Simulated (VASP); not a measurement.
Write the native input for VASP 6.6.1 that does the following.

```
Task                   : relaxation of cell and atoms
Functional             : BLYP
Dispersion             : D4
Potentials or basis    : VASP PAW PBE potentials, release 64 (Hf_pv, Si)
Cutoff                 : 600 eV
k mesh                 : 8 × 8 × 7
Occupations            : fermi-dirac, width 0.05 eV
Spin                   : no spin polarisation
Further INCAR settings : ALGO = Normal; EDIFF = 1e-06; IBRION = 2; EDIFFG = -0.01; NSW = 40; ISIF = 3
```

The structure of HfSi2 lies in POSCAR:

```
HfSi2
1.0
    1.8360000000     -7.2850000000      0.0000000000
    1.8360000000      7.2850000000      0.0000000000
    0.0000000000      0.0000000000      3.6410000000
Hf Si
2 4
Direct
    0.1060000000      0.8940000000      0.2500000000
    0.8940000000      0.1060000000      0.7500000000
    0.7500000000      0.2500000000      0.2500000000
    0.2500000000      0.7500000000      0.7500000000
    0.4410000000      0.5590000000      0.2500000000
    0.5590000000      0.4410000000      0.7500000000
```

These files were run (other wordings do the same):

INCAR

```
PREC = Accurate
ENCUT = 600
EDIFF = 1E-6
ISMEAR = -1
SIGMA = 0.05
LREAL = F
LASPH = T
NELM = 100
ALGO = Normal
ISIF = 3
LWAVE = F
LCHARG = F
GGA = B5
ALDAX = 1.0
AGGAX = 1.0
AGGAC = 1.0
ALDAC = 0.0
IVDW = 13
VDW_S6 = 1.0
VDW_S8 = 2.34076671
VDW_A1 = 0.44488865
VDW_A2 = 4.0933009
IBRION = 2
NSW = 40
EDIFFG = -0.01
```

KPOINTS

```
regular mesh
0
Gamma
  8 8 7
```

Potentials or basis: VASP PAW PBE potentials, release 64 (Hf_pv, Si).

Run with:

```sh
$ cat potpaw_PBE.64/Hf_pv/POTCAR potpaw_PBE.64/Si/POTCAR > POTCAR
$ mpirun -np 1 vasp_std > vasp.out
```

Results of the run:

```json
{
 "Relaxed volume": "16.47 Å³/atom",
 "Relaxed cell": "a = 7.607 Å, b = 7.607 Å, c = 3.648 Å, α = 90.00°, β = 90.00°, γ = 152.09°",
 "Space group after relaxing (to 0.05 Å)": "Cmcm (No. 63)",
 "Energy gained by relaxing": "11.7 meV/atom",
 "Ionic steps": "11",
 "Pressure after relaxing": "0.0 GPa",
 "Largest force after relaxing": "0.006 eV/Å",
 "Band gap on the k mesh": "none (metal or under the smearing width)",
 "Dispersion energy per atom": "-0.666 eV"
}
```

Caveat: the PAW data sets were made with another functional, which shifts forces and pressure a little; pairwise dispersion overbinds metals, which lowers pressure and volume.

Wall time 20 min on 1 thread of Intel(R) Xeon(R) 6975P-C (Granite Rapids) (shared host), peak memory 0.45 GiB.
